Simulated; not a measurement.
input.yaml

```yaml
crystal:
  lattice:
    - [-0.069689375, 3.1581585, 3.344532485]
    - [3.12556027, 0.07168987, 3.20315324]
    - [3.241228235, 3.13244722, -0.043978095]
  atoms:
    - { symbol: Li, position: [0.4748650709, 0.4792529349, 0.5107333435] }
    - { symbol: Li, position: [0.1657432535, 0.2690608324, 0.2946500991] }
    - { symbol: Li, position: [0.8281582558, 0.7546409514, 0.7069934441] }
    - { symbol: Sb, position: [0.031236469, -0.002957768, -0.0123768867] }
basis:
  ecutwfc: 420
kpoints:
  mp_grid: { grid: [8, 8, 8] }
hamiltonian:
  xc: pbe
scf:
  occupations: { method: gaussian, width: 0.02 }
output:
  forces: true
  stress: true
  eigenvalues: true
  populations: true
```

It can be run as
```bash
dft run input.yaml --threads 1 --pin off --backend cpu --events-out ev --progress --plain --runs-dir out  # memory cap (--max-ram) not shown
```

These are results of DFT PBE, scalar-relativistic, plane waves, PAW, not measurements.

Abridged output (iterations and final results):

```
SCF iter   1: F=—  HF=-7100.754175 eV  |F-HF|=—  |Δ(HF+E_count)|=         —  Δρ=2.43e-3  dr2=8.38e-3  ethr=1.77e-3  ⟨swp⟩=6.3  Hψ=22049  notcnv=0
SCF iter   2: F=—  HF=-7100.750109 eV  |F-HF|=—  |Δ(HF+E_count)|=   4.07e-3  Δρ=8.02e-4  dr2=6.20e-4  ethr=3.49e-5  ⟨swp⟩=2.2  Hψ=8262  notcnv=0
SCF iter   3: F=—  HF=-7100.750106 eV  |F-HF|=—  |Δ(HF+E_count)|=   3.41e-6  Δρ=2.29e-4  dr2=3.38e-5  ethr=2.59e-6  ⟨swp⟩=2.0  Hψ=5199  notcnv=0
SCF iter   4: F=—  HF=-7100.750121 eV  |F-HF|=—  |Δ(HF+E_count)|=   1.57e-5  Δρ=1.76e-4  dr2=3.46e-5  ethr=1.41e-7  ⟨swp⟩=2.0  Hψ=6500  notcnv=0
SCF iter   5: F=—  HF=-7100.750107 eV  |F-HF|=—  |Δ(HF+E_count)|=   1.40e-5  Δρ=3.51e-5  dr2=1.39e-6  ethr=1.41e-7  ⟨swp⟩=2.0  Hψ=6496  notcnv=0
SCF iter   6: F=-7100.750107 eV  HF=-7100.750107 eV  |F-HF|=8.01e-8  |Δ(HF+E_count)|=   5.03e-7  Δρ=8.89e-6  dr2=8.70e-8  ethr=4.17e-10  ⟨swp⟩=4.8  Hψ=19910  notcnv=0
SCF 1 converged in 6 iterations: F = -7100.750107 eV  dr2 = 8.70e-8
SCF converged after 6 iterations
Free energy (F): -7100.750107 eV
Harris-Foulkes:  -7100.750107 eV  (|F-HF|=8.01e-8)
Internal energy: -7100.750107 eV  (E = F + TS)
E sigma→0 (E₀):  -7100.750107 eV
Fermi energy:    6.501854 eV
--- Per-component energies (eV) ---
  E_band       = -440.833016
  E_kinetic    = 276.840389
  E_local      = -2124.464337  (includes V_loc(G=0)·N_el)
  E_nonlocal   = 264.348195
  E_hartree    = 909.688061
  E_xc         = -172.388403
  E_vxc        = -140.253110  (∫ρ·V_xc dr)
  E_paw        = -4640.700552  (= ΣΔE_a)
  E_vpaw       = -536.669156  (= ΣTr[D̂ρ^β])
  E_aug_tail   = 0.000037  (compensation charges beyond the density's cutoff)
  E_ewald      = -1614.073498
  E_smearing   =  0.000000  (= −TS)
--- Forces (eV/Å), atoms counted from 1 ---
  atom   1  Li     0.02470067     0.11694143     0.21129927
  atom   2  Li    -0.47521739     0.18008283     0.50842825
  atom   3  Li     0.29632582    -0.27984163    -0.71620279
  atom   4  Sb     0.15436814    -0.01732272    -0.00365454
--- Stress (GPa, compression-positive) ---
        3.847297      -1.539314       1.706992
       -1.539314       4.617664      -0.514318
        1.706992      -0.514318       3.877443
  P = ⅓ Tr σ = 4.1141 GPa (41.141 kbar)
--- Band table (eV; the first three rows and the last of 260) ---
  k-point 0: bands = ["-40.7303", "-39.9032", "-39.8787", "-21.8245", "-21.8183", "-21.8103", "-21.8014", "-21.7992", "-3.4206", "5.6742", "6.0691", "6.2435", "8.4656", "8.9095", "9.1343", "9.6118"]
  k-point 1: bands = ["-40.7302", "-39.9027", "-39.8792", "-21.8241", "-21.8179", "-21.8099", "-21.8014", "-21.7993", "-3.3423", "4.7984", "5.8153", "6.1464", "8.6569", "9.4284", "9.6680", "10.1326"]
  k-point 2: bands = ["-40.7301", "-39.9013", "-39.8806", "-21.8232", "-21.8171", "-21.8090", "-21.8015", "-21.7995", "-3.1325", "3.4448", "5.3836", "6.0366", "8.6840", "9.2870", "9.7126", "10.6071"]
  k-point 259: bands = ["-40.7297", "-39.8987", "-39.8835", "-21.8220", "-21.8161", "-21.8090", "-21.8015", "-21.7981", "-2.7149", "2.1003", "4.8634", "5.8926", "7.8033", "8.4844", "9.3404", "11.9942"]
--- Löwdin populations: 4 sites ---
  site symbol q [e]
     0     Li      2.4209
     1     Li      2.4298
     2     Li      2.4362
     3     Sb     16.4239
  spilling = 0.012054 (of n_electrons = 24.000000)
```

Self-consistency was reached.

Cost: the PBE single point behind this (4 atoms in its input) took 8.9 s of wall time on one thread (processor not recorded). The program was a development build.
